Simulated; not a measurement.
**MgZrN2: input, output and frames of a trajectory**

The calculation used an electronic-structure code, DFT PBE, scalar-relativistic, plane waves, PAW. Cutoff 420 eV, shifted (0.5, 0.5, 0.5 steps) 2×2×2 k-points, Fermi–Dirac smearing of 0.1 eV. The mesh is coarse. No spin polarisation.

16 atoms, starting at 1.04 times the perfect crystal's volume (space group I4_1/amd, the cell as given, not relaxed at this level); Langevin thermostat and barostat at 1200 K (friction 0.02 fs⁻¹), target pressure 2 GPa; 30 steps of 8 fs. The run is short and not equilibrated. The steps keep the starting cell's plane waves. The time step is too long for these atoms, so the motion is inaccurate.

The run converged.

Time: 33 s on 4 threads of Intel(R) Xeon(R) 6975P-C (Granite Rapids) (shared host), peak memory 0.65 GiB.

Command:
```bash
dft run input.yaml --threads 4 --pin off --max-ram 5120MiB --backend cpu --events-out ev --progress --plain --runs-dir out
```

Input:
```yaml
crystal:
  lattice:
    - [2.2595838197, 2.2595838197, -4.6580800999]
    - [2.2595838197, 2.2595838197, 4.6580800999]
    - [4.5191676394, -4.5191676394, 0.0]
  atoms:
    - { symbol: Mg, position: [0.5, 0.5, 0.0] }
    - { symbol: Mg, position: [0.0, 0.0, 0.5] }
    - { symbol: Mg, position: [0.0, 0.5, 0.25] }
    - { symbol: Mg, position: [0.5, 0.0, 0.75] }
    - { symbol: Zr, position: [0.0, 0.5, 0.75] }
    - { symbol: Zr, position: [0.5, 0.0, 0.25] }
    - { symbol: Zr, position: [0.0, 0.0, 0.0] }
    - { symbol: Zr, position: [0.5, 0.5, 0.5] }
    - { symbol: "N", position: [0.24058172, 0.25941828, 0.75] }
    - { symbol: "N", position: [0.74058172, 0.75941828, 0.25] }
    - { symbol: "N", position: [0.75941828, 0.24058172, 0.0] }
    - { symbol: "N", position: [0.25941828, 0.74058172, 0.5] }
    - { symbol: "N", position: [0.75941828, 0.74058172, 0.75] }
    - { symbol: "N", position: [0.25941828, 0.24058172, 0.25] }
    - { symbol: "N", position: [0.24058172, 0.75941828, 0.0] }
    - { symbol: "N", position: [0.74058172, 0.25941828, 0.5] }
basis:
  ecutwfc: 420
kpoints:
  mp_grid: { grid: [2, 2, 2], shift: [0.5, 0.5, 0.5] }
hamiltonian:
  xc: pbe
scf:
  occupations: { method: fermi_dirac, width: 0.1034 }
  lower_state_search: "off"
  convergence: { dr2_threshold: 1.0e-07 }
output:
  forces: true
  stress: true
md:
  timestep: 8.0
  n_steps: 30
  ensemble: npt_langevin
  temperature: 1200.0
  initial_velocities: maxwell_boltzmann
  seed: 6705
  friction: 0.02
  pressure: 2.0
```

Output (its end):
```
...
Fermi energy:    12.257608 eV
--- Per-component energies (eV) ---
  E_band       = -1423.955429
  E_kinetic    = 2693.843702
  E_local      = -9099.781288  (includes V_loc(G=0)·N_el)
  E_nonlocal   = 1049.265338
  E_hartree    = 3025.333900
  E_xc         = -1257.029644
  E_vxc        = -1542.426606  (∫ρ·V_xc dr)
  E_paw        = -13996.025900  (= ΣΔE_a)
  E_vpaw       = -575.523676  (= ΣTr[D̂ρ^β])
  E_aug_tail   = 0.000852  (compensation charges beyond the density's cutoff)
  E_ewald      = -9938.970868
  E_smearing   = -0.000046  (= −TS)
  E_closure    = 0.000000  (closes the sum)
  Σ components = -27523.363954   (vs F -27523.363954, Δ=0.00e0)
--- Forces (eV/Å), atoms counted from 1 ---
  atom   1  Mg     0.16797389     0.29686772     0.23582884
  atom   2  Mg    -0.94555490    -0.49946613    -0.06206759
  atom   3  Mg     0.43612905     0.03796350     0.38340540
  atom   4  Mg     0.94182753     1.13001174    -0.02406979
  atom   5  Zr    -0.53617225    -0.04058227    -0.81756105
  atom   6  Zr    -0.99152805    -0.96404289     0.26284666
  atom   7  Zr     0.81924372    -0.79948768     0.38186271
  atom   8  Zr    -0.00216554    -0.88287159     0.69966977
  atom   9  N     -0.45966678     0.09655668    -0.23865305
  atom  10  N     -0.94429201     0.60677896    -0.96783427
  atom  11  N      0.08635788     1.11871469     0.76978091
  atom  12  N      0.25011446    -0.73896001    -0.94648176
  atom  13  N      0.51588548    -0.99795752    -0.67669900
  atom  14  N     -0.01932020     0.12494654     0.76034403
  atom  15  N     -0.14624195     0.59660929     0.11084661
  atom  16  N      0.82741694     0.91490003     0.12871136
  max |Σ_I F_I| component: 7.02e-5 eV/Å
--- Stress (GPa, compression-positive) ---
       -0.971718       0.772009       1.497380
        0.772009      -1.346998       0.208992
        1.497380       0.208992       0.419394
  P = ⅓ Tr σ = -0.6331 GPa (-6.331 kbar)
--- MD trajectory: 30 steps, t = 0.0 → 240.0 fs ---
  final state: T = 1354.1 K   F+E_penalty+E_count = -27523.36228241 eV   E_kin = 2.800509 eV
  conserved energy: peak-to-peak 1.811e-1 eV (1.132e-2 eV/atom) over 240.0 fs
  cell: V = 189.6894 Å³ at the end; means of 31 rows, the approach among them: V = 190.2985 Å³, P_inst = 0.7931 GPa
  mean static stress (GPa): xx -1.8779  yy -0.4641  zz 1.5513  yz 0.1756  xz -0.0303  xy 0.6402
  the result is of one more SCF, on plane waves selected at the last cell: its energy does not rank with the rows'
```

Frames along the run (Å, eV/Å; dE is the potential energy from the first frame):

```xyz
16
Lattice="2.260 2.260 -4.658 2.260 2.260 4.658 4.519 -4.519 0.000" Properties=species:S:1:pos:R:3:forces:R:3 pbc="T T T" time_fs=0.00 dE_eV=0.0000 T_K=1125
Mg    2.260    2.260    0.000    0.000    0.000    0.000
Mg    2.260   -2.260    0.000    0.000    0.000    0.000
Mg    2.260    0.000    2.329    0.000    0.000    0.000
Mg    4.519   -2.260   -2.329    0.000    0.000    0.000
Zr    4.519   -2.260    2.329    0.000    0.000    0.000
Zr    2.260    0.000   -2.329    0.000    0.000    0.000
Zr    0.000    0.000    0.000    0.000    0.000    0.000
Zr    4.519    0.000    0.000    0.000    0.000    0.000
N     4.519   -2.260    0.088    0.000    0.000    0.201
N     4.519    2.260    0.088    0.000    0.000    0.201
N     2.260    2.260   -2.417    0.000    0.000   -0.201
N     4.519    0.000    2.241    0.000    0.000   -0.201
N     6.779    0.000   -0.088    0.000    0.000   -0.201
N     2.260    0.000   -0.088    0.000    0.000   -0.201
N     2.260    2.260    2.417    0.000    0.000    0.201
N     4.519    0.000   -2.241    0.000    0.000    0.201
16
Lattice="2.258 2.258 -4.655 2.258 2.258 4.655 4.516 -4.516 0.000" Properties=species:S:1:pos:R:3:forces:R:3 pbc="T T T" time_fs=16.00 dE_eV=1.2701 T_K=555
Mg    2.070    2.258   -0.129    1.203    0.277    1.015
Mg    2.176   -2.240   -0.067    0.953   -0.157   -0.209
Mg    2.262   -0.023    2.150    0.718    0.457    0.334
Mg    4.625   -2.266   -2.287   -1.272   -0.102   -0.248
Zr    4.539   -2.297    2.318    0.437    1.892   -0.683
Zr    2.238    0.092   -2.261   -0.571   -2.000   -0.379
Zr   -0.047   -0.068    0.008   -0.250    1.032   -0.596
Zr    4.560    0.079   -0.027    0.030   -0.571    1.698
N     4.502   -2.297    0.121   -0.074    0.462   -0.342
N     4.464    2.340    0.197    0.623   -0.868   -0.100
N     2.381    2.387   -2.347   -0.687   -2.880   -0.237
N     4.470   -0.018    2.247    0.455    0.548   -0.065
N     6.799    0.049    0.010   -0.342   -0.260   -0.422
N     2.241    0.056   -0.092    0.133   -0.328   -0.218
N     2.263    2.143    2.405    0.847    1.209    0.820
N     4.712   -0.164   -2.127   -2.204    1.289   -0.367
16
Lattice="2.258 2.258 -4.655 2.258 2.258 4.655 4.516 -4.516 0.000" Properties=species:S:1:pos:R:3:forces:R:3 pbc="T T T" time_fs=40.00 dE_eV=1.8110 T_K=600
Mg    2.063    2.274   -0.142    1.074   -0.662    0.969
Mg    2.216   -2.248   -0.145    0.743    0.486    0.460
Mg    2.383   -0.008    2.025    0.061   -0.123    1.362
Mg    4.687   -2.291   -2.276   -2.134    0.603    0.009
Zr    4.601   -2.297    2.318   -0.948    1.123   -0.997
Zr    2.272    0.127   -2.265    0.913   -3.311    0.877
Zr   -0.113   -0.102    0.027    1.078    0.589    0.319
Zr    4.623    0.128   -0.047   -1.939   -0.367    1.297
N     4.478   -2.396    0.164    0.350    0.530    0.383
N     4.524    2.186    0.236    0.014    1.711   -0.604
N     2.326    2.181   -2.216   -0.441    1.838   -1.344
N     4.614    0.138    2.244   -0.570   -1.810    0.444
N     6.700   -0.050    0.020    1.698   -0.176   -0.770
N     2.330    0.034    0.026   -0.796   -0.271   -1.355
N     2.242    2.281    2.657   -0.155   -0.311   -1.589
N     4.517    0.003   -2.233    1.052    0.151    0.540
16
Lattice="2.261 2.261 -4.661 2.261 2.261 4.661 4.522 -4.522 0.000" Properties=species:S:1:pos:R:3:forces:R:3 pbc="T T T" time_fs=64.00 dE_eV=1.9958 T_K=1123
Mg    2.267    2.215   -0.004    0.513    0.372    0.164
Mg    2.544   -2.152   -0.202   -1.707   -1.435    0.838
Mg    2.386   -0.092    2.197    0.141    1.250    0.673
Mg    4.365   -2.243   -2.149    1.936   -0.670   -0.859
Zr    4.605   -2.308    2.299    0.756    0.191    0.412
Zr    2.374    0.059   -2.226   -1.428   -0.349   -1.526
Zr   -0.095   -0.078    0.093   -0.335   -0.215   -1.544
Zr    4.567    0.085   -0.068    3.135    0.799    2.211
N     4.714   -2.350    0.100   -1.317    0.232   -0.383
N     4.668    2.344    0.064    0.002   -1.428    1.237
N     2.195    2.341   -2.383    0.406   -2.052   -0.232
N     4.560   -0.034    2.275    0.546    0.973   -0.008
N     6.880   -0.200   -0.199   -0.019    1.341    0.998
N     2.591   -0.142   -0.097   -2.760    1.230    0.165
N     2.266    2.171    2.490    0.775    0.538   -0.357
N     4.599    0.118   -2.100   -0.644   -0.776   -1.789
16
Lattice="2.261 2.261 -4.660 2.261 2.261 4.660 4.521 -4.521 0.000" Properties=species:S:1:pos:R:3:forces:R:3 pbc="T T T" time_fs=80.00 dE_eV=2.5872 T_K=1001
Mg    2.485    2.249    0.032   -1.347   -0.060    0.314
Mg    2.577   -2.233   -0.189   -1.899   -0.295    0.549
Mg    2.323   -0.088    2.302    0.901    0.832   -0.036
Mg    4.359   -2.268   -2.105    1.846   -0.631   -1.303
Zr    4.609   -2.371    2.273    0.750    1.369    0.137
Zr    2.395    0.019   -2.229   -1.939   -0.295   -0.799
Zr   -0.066   -0.067    0.100    1.199    0.081   -1.965
Zr    4.622    0.099   -0.035    0.936   -0.636    2.640
N     4.761   -2.251   -0.066   -1.533   -1.116    1.716
N     4.857    2.258    0.070   -1.168    0.413    0.690
N     2.102    2.308   -2.443    1.537   -1.375   -0.309
N     4.473   -0.169    2.257    1.505    1.449    0.044
N     6.880   -0.060   -0.203    1.101    0.106    0.506
N     2.414    0.021   -0.159   -0.233   -0.256    0.746
N     2.424    2.145    2.266   -0.953    0.245    1.005
N     4.622   -0.030   -1.982   -0.704    0.167   -3.935
16
Lattice="2.260 2.260 -4.659 2.260 2.260 4.659 4.520 -4.520 0.000" Properties=species:S:1:pos:R:3:forces:R:3 pbc="T T T" time_fs=96.00 dE_eV=2.4907 T_K=851
Mg    2.515    2.274    0.135   -1.435   -0.613   -0.464
Mg    2.403   -2.335   -0.128   -0.038    0.886    0.255
Mg    2.261   -0.128    2.389    1.140    0.515   -0.934
Mg    4.559   -2.362   -2.156    0.019   -0.292   -0.042
Zr    4.638   -2.419    2.192    0.048    2.307    0.551
Zr    2.375   -0.018   -2.228   -0.859   -1.281    0.527
Zr   -0.032   -0.052    0.117    2.165    0.005   -2.167
Zr    4.691    0.137    0.003   -0.185   -2.670    0.446
N     4.583   -2.314    0.034   -0.107   -0.440    0.825
N     4.834    2.164    0.162   -1.782    1.165   -0.999
N     2.225    2.077   -2.401    1.120    1.952   -0.482
N     4.512   -0.192    2.186    0.443    0.572   -0.195
N     6.968    0.145   -0.217   -1.163   -2.396    0.164
N     2.180    0.147   -0.141    1.379   -1.169    0.614
N     2.452    2.167    2.214   -1.838   -0.272    1.365
N     4.516   -0.280   -2.213    1.094    1.732    0.538
16
Lattice="2.260 2.260 -4.660 2.260 2.260 4.660 4.521 -4.521 0.000" Properties=species:S:1:pos:R:3:forces:R:3 pbc="T T T" time_fs=120.00 dE_eV=1.8827 T_K=969
Mg    2.330    2.198    0.147    0.397   -0.205   -1.205
Mg    2.282   -2.260   -0.111    0.710   -0.072    0.782
Mg    2.358   -0.052    2.210   -0.126   -0.263    0.283
Mg    4.632   -2.509   -2.332   -0.020    1.587    0.676
Zr    4.630   -2.376    2.161   -1.310    0.052    1.223
Zr    2.351   -0.095   -2.183    1.513    0.811   -0.039
Zr    0.056   -0.093    0.039   -0.146   -0.055   -0.437
Zr    4.849    0.095    0.024   -2.095   -0.890   -2.079
N     4.453   -2.370    0.097    0.900    0.151   -0.747
N     4.593    2.291   -0.099    0.341   -1.269    1.317
N     2.483    2.274   -2.348   -1.557   -1.942   -1.163
N     4.581   -0.041    2.055    0.057    0.255    1.641
N     6.886   -0.092   -0.244   -0.243    0.343    1.196
N     2.247    0.013    0.025    0.375   -0.488   -1.937
N     2.271    2.143    2.377    1.374    0.857   -0.186
N     4.556   -0.268   -2.305   -0.169    1.127    0.676
16
Lattice="2.262 2.262 -4.662 2.262 2.262 4.662 4.523 -4.523 0.000" Properties=species:S:1:pos:R:3:forces:R:3 pbc="T T T" time_fs=144.00 dE_eV=1.6899 T_K=868
Mg    2.383    2.076    0.006    0.472    0.915   -0.462
Mg    2.316   -2.194   -0.141    0.541   -1.107    0.434
Mg    2.314    0.026    2.110    0.435   -0.946    1.313
Mg    4.681   -2.342   -2.295   -0.131   -0.192   -0.348
Zr    4.632   -2.359    2.171    0.040    0.103    0.638
Zr    2.383   -0.135   -2.207    0.417    1.095   -2.390
Zr    0.159   -0.084   -0.047   -2.652   -1.115    0.184
Zr    4.865    0.024   -0.084   -0.306   -0.061    0.332
N     4.624   -2.398   -0.016   -0.106    0.117    1.190
N     4.594    2.123   -0.176    0.948    0.220    1.595
N     2.306    2.054   -2.447    0.906    1.324   -0.854
N     4.669    0.045    2.339   -0.063   -1.569   -1.371
N     6.931   -0.316    0.014   -0.368    1.567   -1.196
N     2.332   -0.061   -0.174    0.205   -0.243    1.332
N     2.327    2.152    2.405    0.182    0.074   -0.147
N     4.750   -0.058   -2.240   -0.518   -0.183   -0.249
16
Lattice="2.262 2.262 -4.664 2.262 2.262 4.664 4.525 -4.525 0.000" Properties=species:S:1:pos:R:3:forces:R:3 pbc="T T T" time_fs=160.00 dE_eV=1.6376 T_K=1099
Mg    2.521    2.088   -0.050   -0.770    0.700    0.649
Mg    2.411   -2.271   -0.210    0.623   -0.641    0.456
Mg    2.310   -0.133    2.309    0.737    0.957   -0.407
Mg    4.777   -2.193   -2.278   -0.611   -1.343   -0.454
Zr    4.632   -2.298    2.144    2.578    0.361    0.646
Zr    2.459   -0.096   -2.279   -1.210   -0.220   -0.938
Zr    0.150   -0.093   -0.072   -1.167    0.204   -0.176
Zr    4.845    0.054   -0.089    0.222   -2.058    2.303
N     4.699   -2.409    0.062   -0.043    0.197   -0.445
N     4.767    2.045    0.097   -0.386    2.207    0.001
N     2.349    2.084   -2.568    1.068    0.243    1.204
N     4.802   -0.137    2.345   -0.499    1.078   -0.926
N     6.920   -0.136    0.081    1.045    0.017   -1.306
N     2.436   -0.095   -0.183   -0.108   -0.043    0.409
N     2.341    2.139    2.408    1.255   -0.680    0.225
N     4.895    0.058   -2.146   -2.734   -0.978   -1.240
16
Lattice="2.261 2.261 -4.661 2.261 2.261 4.661 4.522 -4.522 0.000" Properties=species:S:1:pos:R:3:forces:R:3 pbc="T T T" time_fs=176.00 dE_eV=2.3353 T_K=1021
Mg    2.511    2.133   -0.014   -0.142    0.136    0.464
Mg    2.574   -2.340   -0.273   -0.291    0.073    0.747
Mg    2.466   -0.246    2.457   -0.186    3.066   -1.476
Mg    4.968   -2.179   -2.289   -1.584   -0.898   -0.441
Zr    4.713   -2.253    2.113    1.399   -0.192    1.712
Zr    2.529   -0.078   -2.339   -0.757   -0.052    1.296
Zr    0.117   -0.086   -0.065    0.607   -0.432    0.223
Zr    4.837    0.081   -0.068   -0.586   -0.783    1.718
N     4.635   -2.411    0.122    1.745    0.622   -1.441
N     4.809    2.267    0.254   -0.411   -1.856   -2.757
N     2.499    2.168   -2.561    0.260    0.470    1.892
N     4.997   -0.032    2.199   -1.106   -0.869   -0.022
N     7.000   -0.115    0.037    0.234    0.048   -1.322
N     2.634   -0.303   -0.137   -0.171    2.320   -0.055
N     2.511    2.064    2.501   -0.089    0.172   -1.142
N     4.766    0.083   -2.253    1.078   -1.827    0.604
16
Lattice="2.259 2.259 -4.658 2.259 2.259 4.658 4.519 -4.519 0.000" Properties=species:S:1:pos:R:3:forces:R:3 pbc="T T T" time_fs=200.00 dE_eV=2.1257 T_K=782
Mg    2.403    1.934    0.159    0.597    1.289   -1.284
Mg    2.673   -2.301   -0.365   -0.525    0.716    1.253
Mg    2.567   -0.024    2.407   -0.460   -0.566   -0.797
Mg    4.881   -2.478   -2.388    0.220    1.461    0.233
Zr    4.810   -2.217    2.197   -1.852   -1.796    0.547
Zr    2.571   -0.066   -2.457    1.548    1.214    1.944
Zr    0.075   -0.070   -0.009    1.428   -0.046   -0.379
Zr    4.798    0.101   -0.038    0.496   -1.710   -2.217
N     4.783   -2.355    0.072    0.386   -0.617   -0.485
N     4.818    2.171   -0.188    0.305    1.588    2.512
N     2.663    2.242   -2.471   -1.062   -1.043   -1.278
N     4.911   -0.025    2.071    0.094   -0.138    1.640
N     7.039   -0.013   -0.188    1.452   -0.047    0.366
N     2.741   -0.029   -0.247   -2.042   -1.018   -0.150
N     2.658    2.118    2.318   -0.718    0.771    0.074
N     4.898   -0.059   -2.141    0.133   -0.055   -1.980
16
Lattice="2.257 2.257 -4.653 2.257 2.257 4.653 4.515 -4.515 0.000" Properties=species:S:1:pos:R:3:forces:R:3 pbc="T T T" time_fs=224.00 dE_eV=2.0807 T_K=856
Mg    2.443    1.999    0.067    0.532    1.702   -0.828
Mg    2.639   -2.135   -0.310   -0.870   -0.886    1.276
Mg    2.571    0.055    2.184   -0.965   -0.771    0.812
Mg    4.672   -2.507   -2.436    1.349    1.879   -0.289
Zr    4.804   -2.223    2.254   -1.775   -1.103    0.057
Zr    2.594   -0.035   -2.412    0.465    0.547   -1.333
Zr    0.099    0.027   -0.001    1.083   -1.172   -0.694
Zr    4.735    0.098   -0.055    1.496   -0.598   -1.582
N     4.919   -2.317    0.085   -1.469   -0.066   -0.467
N     4.915    2.213   -0.007   -0.753   -0.378   -0.427
N     2.558    2.001   -2.630    0.295    2.075    0.932
N     4.633   -0.037    2.181    1.391   -0.500   -0.405
N     7.084    0.024   -0.068   -0.615   -0.311   -0.970
N     2.567   -0.005   -0.383    0.376   -0.514    2.613
N     2.479    2.207    2.199    0.043   -0.467    1.017
N     4.894   -0.211   -2.262   -0.582    0.565    0.289
16
Lattice="2.257 2.257 -4.653 2.257 2.257 4.653 4.515 -4.515 0.000" Properties=species:S:1:pos:R:3:forces:R:3 pbc="T T T" time_fs=240.00 dE_eV=1.0291 T_K=1354
Mg    2.413    2.169   -0.122    0.168    0.297    0.236
Mg    2.633   -2.161   -0.107   -0.946   -0.500   -0.062
Mg    2.468    0.012    2.103    0.436    0.038    0.383
Mg    4.598   -2.477   -2.452    0.942    1.130   -0.024
Zr    4.735   -2.274    2.314   -0.536   -0.041   -0.817
Zr    2.619    0.031   -2.400   -0.992   -0.964    0.263
Zr    0.134    0.037   -0.078    0.819   -0.800    0.382
Zr    4.755    0.121   -0.077   -0.002   -0.883    0.700
N     4.800   -2.343    0.101   -0.460    0.097   -0.239
N     4.900    2.176    0.131   -0.944    0.607   -0.968
N     2.469    2.124   -2.550    0.086    1.119    0.770
N     4.688   -0.025    2.288    0.250   -0.739   -0.947
N     6.972    0.035   -0.079    0.516   -0.998   -0.677
N     2.537   -0.004   -0.200   -0.019    0.125    0.760
N     2.413    2.130    2.380   -0.146    0.597    0.111
N     4.724   -0.175   -2.251    0.828    0.915    0.129
```